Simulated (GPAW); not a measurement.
Crystal: SnO2 (Cassiterite).

```
Sn O
1.0
     4.73800    0.00000    0.00000
     0.00000    4.73800    0.00000
     0.00000    0.00000    3.18650
Sn O
2 4
Direct
  0.50000 0.50000 0.50000
  0.00000 0.00000 0.00000
  0.80710 0.19290 0.50000
  0.19290 0.80710 0.50000
  0.30710 0.30710 0.00000
  0.69290 0.69290 0.00000
```

| Item | Value |
| --- | --- |
| Program | GPAW 26.7.0 |
| Task | relaxation of cell and atoms |
| Functional | BLYP |
| Dispersion | D4 |
| Potentials or basis | PAW data sets generated in the run's folder for this functional |
| Cutoff | 800 eV |
| Basis | pw |
| k mesh | 4 × 4 × 5 |
| Occupations | fermi-dirac, width 0.05 eV |
| Spin | no spin polarisation |

At the start: pressure 6.8 GPa; volume 11.92 Å³/atom.

Problem. How do energy, volume and symmetry change on relaxing?

Solution. Over 7 steps the energy falls by 9.8 meV/atom and the volume is 12.31 Å³/atom (+3.2 %); space group P4_2/mnm (No. 136, to 0.05 Å).

The path:
```tsv
step	energy change (eV)	largest force (eV/Å)	pressure (GPa)	volume (Å³)
1	0.0000	0.3146	6.79	71.53
2	-0.0155	0.1920	5.83	71.79
3	-0.0457	0.1705	2.28	72.88
4	-0.0497	0.1812	1.45	73.18
5	-0.0574	0.1063	0.02	73.76
6	-0.0585	0.0339	-0.17	73.86
7	-0.0586	0.0022	-0.06	73.83
```

Final structure:
```yaml
crystal:
  lattice:
    - [4.78048, 0.00000, 0.00000]
    - [0.00000, 4.78048, 0.00000]
    - [0.00000, 0.00000, 3.23075]
  atoms:
    - { symbol: Sn, position: [0.50000, 0.50000, 0.50000] }
    - { symbol: Sn, position: [0.00000, 0.00000, 0.00000] }
    - { symbol: O, position: [0.80583, 0.19417, 0.50000] }
    - { symbol: O, position: [0.19417, 0.80583, 0.50000] }
    - { symbol: O, position: [0.30583, 0.30583, 0.00000] }
    - { symbol: O, position: [0.69417, 0.69417, 0.00000] }
```

Caveat: the k mesh is coarse; the real-space grid changes only in steps as the cell moves.

The BLYP+D4 cell relaxation behind this (6 atoms in its input) took 5.7 min on one thread of Arm Neoverse V1. The host was shared, so the time is rough.
